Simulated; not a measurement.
# MoC: tests of the settings

Aim, for MoC: sweep the k-point mesh shifted by half a step.

Program: an electronic-structure code. Level of theory: DFT PBE, scalar-relativistic, plane waves, PAW. These are calculated values, not measurements.

1 further run of the same task is left out (set aside as unsound or not needed).

**1. The system as given**

Symmetry: P-6m2, No. 187, hexagonal system. The conventional cell has a = 2.912 Å, b = 2.912 Å, c = 2.820 Å, α = 90.00°, β = 90.00°, γ = 120.00°. Around Mo (site symmetry -6m2) lie 6 C at 2.19 Å. C (site symmetry -6m2) has 6 Mo at 2.19 Å as nearest neighbours.

Structure file:

```
CELL_PARAMETERS angstrom
2.91199 0.00000 0.00000
-1.45600 2.52186 0.00000
0.00000 0.00000 2.82038
ATOMIC_POSITIONS crystal
Mo 0.00000 0.00000 0.00000
C 0.33333 0.66667 0.50000
```

The structure comes from the Materials Project (structure only); it is used as listed.

**2. The base input**

Input file input.yaml:

```yaml
crystal:
  lattice:
    - [2.9119914325, 0.0, 0.0]
    - [-1.4559957163, 2.5218585562, 0.0]
    - [0.0, 0.0, 2.82037804]
  atoms:
    - { symbol: Mo, position: [0.0, 0.0, 0.0] }
    - { symbol: C, position: [0.33333333, 0.66666667, 0.5] }
basis:
  ecutwfc: 420
kpoints:
  mp_grid: { grid: [18, 18, 14] }
hamiltonian:
  xc: pbe
scf:
  occupations: { method: gaussian, width: 0.1 }
output:
  forces: true
  stress: true
  eigenvalues: true
  populations: true
```

It was run beforehand and gave: -2603.6064 eV/atom at zero smearing, pressure 1.53 GPa, largest force 0.000 eV/Å, no gap on the mesh, in 6 SCF cycles and 4 s.

**3. K-point mesh shifted by half a step set to 6×6×4**

Input file input.yaml:

```yaml
crystal:
  lattice:
    - [2.9119914325, 0.0, 0.0]
    - [-1.4559957163, 2.5218585562, 0.0]
    - [0.0, 0.0, 2.82037804]
  atoms:
    - { symbol: Mo, position: [0.0, 0.0, 0.0] }
    - { symbol: C, position: [0.3333333333, 0.6666666667, 0.5] }
basis:
  ecutwfc: 420
kpoints:
  mp_grid: { grid: [6, 6, 4], shift: [0.5, 0.5, 0.5] }
hamiltonian:
  xc: pbe
scf:
  occupations: { method: gaussian, width: 0.1 }
output:
  forces: true
  stress: true
  eigenvalues: true
```

The program printed:

```text
Warning: crystal.symmetry: narrowed to the stabiliser of the k-point mesh — unitary ops 12 → 4; excluded 8 operations that carry a point of the 6×6×4 mesh (shift [0.5, 0.5, 0.5]) off the mesh (the run samples exactly the mesh kpoints.mp_grid names, as under crystal.symmetry.detect: false, and its converged state has the mesh's symmetry, not the crystal's; ε∞, the Born charges and the force constants of a linear response (`dielectric:` by the response, `phonons.method: dfpt`) are averaged over those of the crystal's operations that the state keeps within a tolerance, where `mesh_tensors`, `unaveraged_element` or `gamma_mean_max_change_ev_ang2` stands beside them; a row that `dielectric.field_direction` solves alone is averaged likewise, with nothing beside; a Γ-centred mesh of equal divisions is mapped onto itself by every operation and keeps the whole group, as does a half-shifted one under kpoints.further_shifts: images)
Warning: RAYON_NUM_THREADS=2 ignored (pool sized by the plan → 2); use --threads N
Engine: dft, aarch64-unknown-linux-gnu
Pseudopotentials: kind: paw
Pseudopotential: Mo, paw, valence charge 14, recommended cutoff 420 eV (normal), Mo.paw
Pseudopotential: C, paw, valence charge 4, recommended cutoff 420 eV (normal), C.paw
Functional definition: PBE
  parameter kappa = 0.804
  parameter beta = 0.06672455060314922
  exchange = pbe_x(kappa = kappa, mu = beta*pi^2/3)
  correlation = pbe_c(beta = beta)
Crystal: 2 atoms, lattice volume = 20.712 Å³
Basis set: ecut = 420 eV, 405 PW (Γ), exchange–correlation on 40×40×40 points (8 copies of the dense FFT grid, shifted against one another)
Bands: 13, of which v1, the nominal top of the filled ones, is band 9 counted from 1 (8 counted from 0)
Symmetry: 4 space group operations
k-points: 24 of 144 (time reversal used)
Non-local potential: Mo, projectors of the file, l = 0: 3, l = 1: 2, l = 2: 2, l = 3: 1
Non-local potential: C, projectors of the file, l = 0: 2, l = 1: 2, l = 2: 1
PAW form: soft (Blöchl's): semilocal exchange-correlation on the pseudo side does not see the compensation charge
PAW one-centre angular grid: Mo, 590 points (default); XC on 64 Gauss nodes
PAW one-centre angular grid: C, 110 points (default); XC on 64 Gauss nodes
Initial density: superposition of atomic densities (neutral atoms: chi_scale 0, normalization atom), corrected by the library's trained network
Initial wavefunctions: pseudopotential atomic-orbital guess
Functional: x = pbe(κ = 0.804, μ = 0.2195149727645171), c = pbe(β = 0.06672455060314922)
SCF iter   1: F=—  HF=-5207.239252 eV  |F-HF|=—  |Δ(HF+E_count)|=         —  Δρ=9.36e-3  dr2=6.20e-3  ethr=1.77e-3  ⟨swp⟩=5.3  Hψ=1586  notcnv=0
preconditioner: auto → none  [metal: Δε(μ)=0.076 eV  Ē_g=9.028 eV  σ=0.100 eV  W_gap=0.40  n_scr=8 (ndim 8)  ℏωp=25.8 eV  f_vac=0.000  D(μ)=0.89/eV (n_scr^D=8)  sad-step TF]
SCF iter   2: F=—  HF=-5207.241286 eV  |F-HF|=—  |Δ(HF+E_count)|=   2.03e-3  Δρ=5.42e-3  dr2=2.32e-3  ethr=3.44e-5  ⟨swp⟩=1.9  Hψ=558  notcnv=0
SCF iter   3: F=—  HF=-5207.242184 eV  |F-HF|=—  |Δ(HF+E_count)|=   8.98e-4  Δρ=4.06e-4  dr2=1.68e-5  ethr=1.29e-5  ⟨swp⟩=2.3  Hψ=463  notcnv=0
SCF iter   4: F=—  HF=-5207.242192 eV  |F-HF|=—  |Δ(HF+E_count)|=   8.09e-6  Δρ=1.04e-4  dr2=2.04e-6  ethr=9.32e-8  ⟨swp⟩=2.0  Hψ=527  notcnv=0
SCF iter   5: F=—  HF=-5207.242191 eV  |F-HF|=—  |Δ(HF+E_count)|=   1.27e-7  Δρ=2.68e-5  dr2=1.38e-7  ethr=1.13e-8  ⟨swp⟩=2.3  Hψ=451  notcnv=0
SCF iter   6: F=-5207.242191 eV  HF=-5207.242191 eV  |F-HF|=4.53e-9  |Δ(HF+E_count)|=   3.07e-9  Δρ=6.61e-6  dr2=6.97e-9  ethr=5.56e-10  ⟨swp⟩=4.5  Hψ=1144  notcnv=0
SCF 1 converged in 6 iterations: F = -5207.242191 eV  dr2 = 6.97e-9
SCF converged after 6 iterations
Free energy (F): -5207.242191 eV
Harris-Foulkes:  -5207.242191 eV  (|F-HF|=4.53e-9)
Internal energy: -5207.237570 eV  (E = F + TS)
E sigma→0 (E₀):  -5207.239881 eV
Entropy (-TS):   -0.004621 eV (-2.311 meV/atom)
Fermi energy:    19.114785 eV
--- Per-component energies (eV) ---
  E_band       = -34.911527
  E_kinetic    = 530.445609
  E_local      = -858.456669  (includes V_loc(G=0)·N_el)
  E_nonlocal   = 167.692421
  E_hartree    = 282.365098
  E_xc         = -232.623820
  E_vxc        = -290.104654  (∫ρ·V_xc dr)
  E_paw        = -3299.464179  (= ΣΔE_a)
  E_vpaw       = -149.216452  (= ΣTr[D̂ρ^β])
  E_aug_tail   = 0.000050  (compensation charges beyond the density's cutoff)
  E_ewald      = -1797.196081
  E_smearing   = -0.004621  (= −TS)
  E_closure    = 0.000000  (closes the sum)
  Σ components = -5207.242191   (vs F -5207.242191, Δ=0.00e0)
--- Forces (eV/Å), atoms counted from 1 ---
  atom   1  Mo     0.00895750    -0.00517162     0.00000000
  atom   2  C     -0.00890806     0.00514307     0.00000000
  max |Σ_I F_I| component: 4.94e-5 eV/Å
--- Stress (GPa, compression-positive) ---
        1.407549      -1.161753       0.000000
       -1.161753       0.066072       0.000000
        0.000000       0.000000       1.450495
  P = ⅓ Tr σ = 0.9747 GPa (9.747 kbar)
--- Band table (eV; the first three rows and the last of 24) ---
  k-point 0: bands = ["-41.8350", "-15.7187", "-15.6882", "-15.5753", "6.7256", "15.1239", "15.7450", "16.5395", "18.0604", "20.5303", "22.4068", "24.3006", "24.7348"]
  k-point 1: bands = ["-41.7753", "-16.2923", "-15.6303", "-15.5181", "8.5181", "13.2325", "16.4131", "16.8132", "18.0890", "19.0261", "22.1834", "23.7803", "24.6610"]
  k-point 2: bands = ["-41.7822", "-16.0799", "-15.6841", "-15.6500", "7.8348", "13.9083", "15.8803", "16.7571", "17.6232", "20.4470", "22.8324", "24.0146", "24.9518"]
  k-point 23: bands = ["-41.6932", "-16.2384", "-16.1524", "-15.6453", "8.4836", "13.1436", "15.4970", "15.7239", "19.0911", "21.9568", "22.6181", "25.3215", "26.5574"]
```

Run time: 0.44 s. Hardware: 2 threads of an Arm CPU, shared host; peak memory 0.26 GiB.

This run gives -2603.6199 eV/atom at zero smearing, pressure 0.97 GPa, largest force 0.010 eV/Å and no gap on the mesh. The log warns that the mesh lowers the symmetry.

**4. K-point mesh shifted by half a step set to 6×6×6**

input.yaml: that of step 3 with these lines changed.

```diff
@@ -11,3 +11,3 @@
 kpoints:
-  mp_grid: { grid: [6, 6, 4], shift: [0.5, 0.5, 0.5] }
+  mp_grid: { grid: [6, 6, 6], shift: [0.5, 0.5, 0.5] }
 hamiltonian:
```

The program printed:

```text
Warning: crystal.symmetry: narrowed to the stabiliser of the k-point mesh — unitary ops 12 → 4; excluded 8 operations that carry a point of the 6×6×6 mesh (shift [0.5, 0.5, 0.5]) off the mesh (the run samples exactly the mesh kpoints.mp_grid names, as under crystal.symmetry.detect: false, and its converged state has the mesh's symmetry, not the crystal's; ε∞, the Born charges and the force constants of a linear response (`dielectric:` by the response, `phonons.method: dfpt`) are averaged over those of the crystal's operations that the state keeps within a tolerance, where `mesh_tensors`, `unaveraged_element` or `gamma_mean_max_change_ev_ang2` stands beside them; a row that `dielectric.field_direction` solves alone is averaged likewise, with nothing beside; a Γ-centred mesh of equal divisions is mapped onto itself by every operation and keeps the whole group, as does a half-shifted one under kpoints.further_shifts: images)
Warning: RAYON_NUM_THREADS=2 ignored (pool sized by the plan → 2); use --threads N
Engine: dft, aarch64-unknown-linux-gnu
Pseudopotentials: kind: paw
Pseudopotential: Mo, paw, valence charge 14, recommended cutoff 420 eV (normal), Mo.paw
Pseudopotential: C, paw, valence charge 4, recommended cutoff 420 eV (normal), C.paw
Functional definition: PBE
  parameter kappa = 0.804
  parameter beta = 0.06672455060314922
  exchange = pbe_x(kappa = kappa, mu = beta*pi^2/3)
  correlation = pbe_c(beta = beta)
Crystal: 2 atoms, lattice volume = 20.712 Å³
Basis set: ecut = 420 eV, 405 PW (Γ), exchange–correlation on 40×40×40 points (8 copies of the dense FFT grid, shifted against one another)
Bands: 13, of which v1, the nominal top of the filled ones, is band 9 counted from 1 (8 counted from 0)
Symmetry: 4 space group operations
k-points: 36 of 216 (time reversal used)
Non-local potential: Mo, projectors of the file, l = 0: 3, l = 1: 2, l = 2: 2, l = 3: 1
Non-local potential: C, projectors of the file, l = 0: 2, l = 1: 2, l = 2: 1
PAW form: soft (Blöchl's): semilocal exchange-correlation on the pseudo side does not see the compensation charge
PAW one-centre angular grid: Mo, 590 points (default); XC on 64 Gauss nodes
PAW one-centre angular grid: C, 110 points (default); XC on 64 Gauss nodes
Initial density: superposition of atomic densities (neutral atoms: chi_scale 0, normalization atom), corrected by the library's trained network
Initial wavefunctions: pseudopotential atomic-orbital guess
Functional: x = pbe(κ = 0.804, μ = 0.2195149727645171), c = pbe(β = 0.06672455060314922)
SCF iter   1: F=—  HF=-5207.214812 eV  |F-HF|=—  |Δ(HF+E_count)|=         —  Δρ=9.69e-3  dr2=5.39e-3  ethr=1.77e-3  ⟨swp⟩=5.2  Hψ=2389  notcnv=0
preconditioner: auto → none  [metal: Δε(μ)=0.068 eV  Ē_g=9.026 eV  σ=0.100 eV  W_gap=0.35  n_scr=8 (ndim 8)  ℏωp=25.8 eV  f_vac=0.000  D(μ)=0.54/eV (n_scr^D=0)  sad-step TF]
SCF iter   2: F=—  HF=-5207.217140 eV  |F-HF|=—  |Δ(HF+E_count)|=   2.33e-3  Δρ=5.56e-3  dr2=1.88e-3  ethr=3.00e-5  ⟨swp⟩=1.9  Hψ=848  notcnv=0
SCF iter   3: F=—  HF=-5207.218202 eV  |F-HF|=—  |Δ(HF+E_count)|=   1.06e-3  Δρ=3.50e-4  dr2=1.24e-5  ethr=1.05e-5  ⟨swp⟩=2.7  Hψ=777  notcnv=0
SCF iter   4: F=—  HF=-5207.218211 eV  |F-HF|=—  |Δ(HF+E_count)|=   9.26e-6  Δρ=8.40e-5  dr2=1.04e-6  ethr=6.87e-8  ⟨swp⟩=2.0  Hψ=794  notcnv=0
iter 5 did not close the SCF: its close was put off for the readings that it lacked (scf_convergence_deferred on its scf_iter line)
SCF iter   5: F=-5207.218211 eV  HF=-5207.218211 eV  |F-HF|=8.34e-9  |Δ(HF+E_count)|=   6.79e-8  Δρ=1.91e-5  dr2=5.08e-8  ethr=5.76e-9  ⟨swp⟩=2.7  Hψ=718  notcnv=0
SCF iter   6: F=-5207.218211 eV  HF=-5207.218211 eV  |F-HF|=1.47e-9  |Δ(HF+E_count)|=   1.11e-8  Δρ=4.51e-6  dr2=2.70e-9  ethr=2.82e-10  ⟨swp⟩=2.1  Hψ=1660  notcnv=0
SCF 1 converged in 6 iterations: F = -5207.218211 eV  dr2 = 2.70e-9
SCF converged after 6 iterations
Free energy (F): -5207.218211 eV
Harris-Foulkes:  -5207.218211 eV  (|F-HF|=1.47e-9)
Internal energy: -5207.215533 eV  (E = F + TS)
E sigma→0 (E₀):  -5207.216872 eV
Entropy (-TS):   -0.002679 eV (-1.339 meV/atom)
Fermi energy:    19.245554 eV
--- Per-component energies (eV) ---
  E_band       = -35.050889
  E_kinetic    = 530.440427
  E_local      = -858.203984  (includes V_loc(G=0)·N_el)
  E_nonlocal   = 167.620809
  E_hartree    = 282.190349
  E_xc         = -232.619818
  E_vxc        = -290.098250  (∫ρ·V_xc dr)
  E_paw        = -3299.447285  (= ΣΔE_a)
  E_vpaw       = -149.189139  (= ΣTr[D̂ρ^β])
  E_aug_tail   = 0.000050  (compensation charges beyond the density's cutoff)
  E_ewald      = -1797.196081
  E_smearing   = -0.002679  (= −TS)
  E_closure    = 0.000000  (closes the sum)
  Σ components = -5207.218211   (vs F -5207.218211, Δ=0.00e0)
--- Forces (eV/Å), atoms counted from 1 ---
  atom   1  Mo     0.02727313    -0.01574615     0.00000000
  atom   2  C     -0.02727968     0.01574993     0.00000000
  max |Σ_I F_I| component: 6.55e-6 eV/Å
--- Stress (GPa, compression-positive) ---
        1.272870      -1.237711       0.000000
       -1.237711      -0.156315       0.000000
        0.000000       0.000000       2.948114
  P = ⅓ Tr σ = 1.3549 GPa (13.549 kbar)
--- Band table (eV; the first three rows and the last of 36) ---
  k-point 0: bands = ["-41.8597", "-15.7220", "-15.6596", "-15.5953", "6.5601", "15.0587", "15.8110", "16.4881", "18.1431", "20.9261", "22.7135", "24.0727", "24.4693"]
  k-point 1: bands = ["-41.8233", "-16.0247", "-15.6811", "-15.5605", "7.5245", "14.5214", "15.8815", "16.7244", "18.1653", "19.4059", "21.7215", "24.3991", "25.0519"]
  k-point 2: bands = ["-41.7866", "-16.3704", "-15.6426", "-15.5254", "8.8023", "12.8798", "16.4859", "16.8760", "17.9723", "19.0085", "22.4820", "23.5728", "24.4995"]
  k-point 35: bands = ["-41.7049", "-16.2417", "-16.2256", "-15.6573", "8.4356", "13.2599", "15.3103", "15.6622", "19.2354", "21.9988", "22.9341", "25.1870", "26.8712"]
```

It took 0.57 s on 2 threads of an Arm CPU, shared host; peak memory 0.26 GiB.

Result: -2603.6084 eV/atom at zero smearing, pressure 1.35 GPa, largest force 0.031 eV/Å and no gap on the mesh. The log warns that the mesh lowers the symmetry.

**5. K-point mesh shifted by half a step: 12×12×10**

input.yaml: that of step 4 with these lines changed.

```diff
@@ -11,3 +11,3 @@
 kpoints:
-  mp_grid: { grid: [6, 6, 6], shift: [0.5, 0.5, 0.5] }
+  mp_grid: { grid: [12, 12, 10], shift: [0.5, 0.5, 0.5] }
 hamiltonian:
```

The program printed:

```text
Warning: crystal.symmetry: narrowed to the stabiliser of the k-point mesh — unitary ops 12 → 4; excluded 8 operations that carry a point of the 12×12×10 mesh (shift [0.5, 0.5, 0.5]) off the mesh (the run samples exactly the mesh kpoints.mp_grid names, as under crystal.symmetry.detect: false, and its converged state has the mesh's symmetry, not the crystal's; ε∞, the Born charges and the force constants of a linear response (`dielectric:` by the response, `phonons.method: dfpt`) are averaged over those of the crystal's operations that the state keeps within a tolerance, where `mesh_tensors`, `unaveraged_element` or `gamma_mean_max_change_ev_ang2` stands beside them; a row that `dielectric.field_direction` solves alone is averaged likewise, with nothing beside; a Γ-centred mesh of equal divisions is mapped onto itself by every operation and keeps the whole group, as does a half-shifted one under kpoints.further_shifts: images)
Warning: RAYON_NUM_THREADS=2 ignored (pool sized by the plan → 2); use --threads N
Engine: dft, aarch64-unknown-linux-gnu
Pseudopotentials: kind: paw
Pseudopotential: Mo, paw, valence charge 14, recommended cutoff 420 eV (normal), Mo.paw
Pseudopotential: C, paw, valence charge 4, recommended cutoff 420 eV (normal), C.paw
Functional definition: PBE
  parameter kappa = 0.804
  parameter beta = 0.06672455060314922
  exchange = pbe_x(kappa = kappa, mu = beta*pi^2/3)
  correlation = pbe_c(beta = beta)
Crystal: 2 atoms, lattice volume = 20.712 Å³
Basis set: ecut = 420 eV, 405 PW (Γ), exchange–correlation on 40×40×40 points (8 copies of the dense FFT grid, shifted against one another)
Bands: 13, of which v1, the nominal top of the filled ones, is band 9 counted from 1 (8 counted from 0)
Symmetry: 4 space group operations
k-points: 210 of 1440 (time reversal used)
Non-local potential: Mo, projectors of the file, l = 0: 3, l = 1: 2, l = 2: 2, l = 3: 1
Non-local potential: C, projectors of the file, l = 0: 2, l = 1: 2, l = 2: 1
PAW form: soft (Blöchl's): semilocal exchange-correlation on the pseudo side does not see the compensation charge
PAW one-centre angular grid: Mo, 590 points (default); XC on 64 Gauss nodes
PAW one-centre angular grid: C, 110 points (default); XC on 64 Gauss nodes
Initial density: superposition of atomic densities (neutral atoms: chi_scale 0, normalization atom), corrected by the library's trained network
Initial wavefunctions: pseudopotential atomic-orbital guess
Functional: x = pbe(κ = 0.804, μ = 0.2195149727645171), c = pbe(β = 0.06672455060314922)
SCF iter   1: F=—  HF=-5207.211681 eV  |F-HF|=—  |Δ(HF+E_count)|=         —  Δρ=9.61e-3  dr2=5.17e-3  ethr=1.77e-3  ⟨swp⟩=5.3  Hψ=14012  notcnv=0
preconditioner: auto → none  [metal: Δε(μ)=0.036 eV  Ē_g=9.026 eV  σ=0.100 eV  W_gap=0.20  n_scr=8 (ndim 8)  ℏωp=25.8 eV  f_vac=0.000  D(μ)=0.30/eV (n_scr^D=0)  sad-step TF]
SCF iter   2: F=—  HF=-5207.214017 eV  |F-HF|=—  |Δ(HF+E_count)|=   2.34e-3  Δρ=5.54e-3  dr2=1.84e-3  ethr=2.87e-5  ⟨swp⟩=1.7  Hψ=4818  notcnv=0
SCF iter   3: F=—  HF=-5207.215151 eV  |F-HF|=—  |Δ(HF+E_count)|=   1.13e-3  Δρ=3.47e-4  dr2=1.27e-5  ethr=1.02e-5  ⟨swp⟩=2.4  Hψ=4647  notcnv=0
SCF iter   4: F=—  HF=-5207.215161 eV  |F-HF|=—  |Δ(HF+E_count)|=   1.01e-5  Δρ=8.60e-5  dr2=1.13e-6  ethr=7.05e-8  ⟨swp⟩=2.0  Hψ=4573  notcnv=0
iter 5 did not close the SCF: its close was put off for the readings that it lacked (scf_convergence_deferred on its scf_iter line)
SCF iter   5: F=-5207.215161 eV  HF=-5207.215161 eV  |F-HF|=1.09e-8  |Δ(HF+E_count)|=   1.12e-7  Δρ=2.01e-5  dr2=5.48e-8  ethr=6.27e-9  ⟨swp⟩=2.7  Hψ=4054  notcnv=0
SCF iter   6: F=-5207.215161 eV  HF=-5207.215161 eV  |F-HF|=1.60e-9  |Δ(HF+E_count)|=   1.13e-8  Δρ=5.12e-6  dr2=3.03e-9  ethr=3.04e-10  ⟨swp⟩=2.2  Hψ=9640  notcnv=0
SCF 1 converged in 6 iterations: F = -5207.215161 eV  dr2 = 3.03e-9
SCF converged after 6 iterations
Free energy (F): -5207.215161 eV
Harris-Foulkes:  -5207.215161 eV  (|F-HF|=1.60e-9)
Internal energy: -5207.213629 eV  (E = F + TS)
E sigma→0 (E₀):  -5207.214395 eV
Entropy (-TS):   -0.001532 eV (-0.766 meV/atom)
Fermi energy:    19.165259 eV
--- Per-component energies (eV) ---
  E_band       = -35.105753
  E_kinetic    = 530.405288
  E_local      = -858.101159  (includes V_loc(G=0)·N_el)
  E_nonlocal   = 167.606425
  E_hartree    = 282.129076
  E_xc         = -232.616526
  E_vxc        = -290.093697  (∫ρ·V_xc dr)
  E_paw        = -3299.440702  (= ΣΔE_a)
  E_vpaw       = -149.179253  (= ΣTr[D̂ρ^β])
  E_aug_tail   = 0.000050  (compensation charges beyond the density's cutoff)
  E_ewald      = -1797.196081
  E_smearing   = -0.001532  (= −TS)
  E_closure    = 0.000000  (closes the sum)
  Σ components = -5207.215161   (vs F -5207.215161, Δ=0.00e0)
--- Forces (eV/Å), atoms counted from 1 ---
  atom   1  Mo    -0.00602464     0.00347833     0.00000000
  atom   2  C      0.00603068    -0.00348182     0.00000000
  max |Σ_I F_I| component: 6.04e-6 eV/Å
--- Stress (GPa, compression-positive) ---
        1.490987      -0.332885       0.000000
       -0.332885       1.106605       0.000000
        0.000000       0.000000       1.871114
  P = ⅓ Tr σ = 1.4896 GPa (14.896 kbar)
--- Band table (eV; the first three rows and the last of 210) ---
  k-point 0: bands = ["-41.8821", "-15.6492", "-15.6013", "-15.5669", "6.1305", "15.2356", "15.8767", "16.1281", "19.1096", "21.3263", "21.9646", "24.3905", "24.5130"]
  k-point 1: bands = ["-41.8667", "-15.8066", "-15.5866", "-15.5528", "6.5479", "15.0911", "16.0247", "16.3085", "18.9095", "20.4105", "21.2357", "24.7212", "24.8614"]
  k-point 2: bands = ["-41.8418", "-16.0542", "-15.5630", "-15.5298", "7.2994", "14.3908", "16.3620", "16.6117", "18.8383", "19.4260", "20.8592", "24.5548", "24.7431"]
  k-point 209: bands = ["-41.6987", "-16.2721", "-16.2560", "-15.6628", "8.3630", "13.2997", "15.1358", "15.5244", "19.7001", "22.3243", "23.1340", "25.2070", "27.1876"]
```

Run time: 2.2 s. Hardware: 2 threads of an Arm CPU, shared host; peak memory 0.34 GiB.

This run gives -2603.6072 eV/atom at zero smearing, pressure 1.49 GPa, largest force 0.007 eV/Å and no gap on the mesh. The log warns that the mesh lowers the symmetry.

**6. Summary: the k-point mesh shifted by half a step**

ΔE: energy per atom at zero smearing, less that of the base run (18×18×14 mesh through Γ, Gaussian smearing of 0.1 eV). Pressure is positive in compression.

```
shifted mesh  ΔE (meV/atom)  pressure (GPa)  largest change of a force component (eV/Å)  irreducible points  SCF cycles  CPU time
       6×6×4          -13.5            0.97                                       0.009                  24           6    0.77 s
       6×6×6          -1.99            1.35                                       0.027                  36           6       1 s
    12×12×10          -0.76            1.49                                       0.006                 210           6     4.2 s
```

Times: CPU seconds on a shared machine, a rough guide.

**7. Outcome**

```
                                                 quantity                    value
largest energy shift, k-point mesh shifted by half a step  -13.5 meV/atom at 6×6×4
```

**Reading.** The densest shifted mesh lands 0.76 meV/atom from the base run. The shift lowers the symmetry that the mesh keeps.
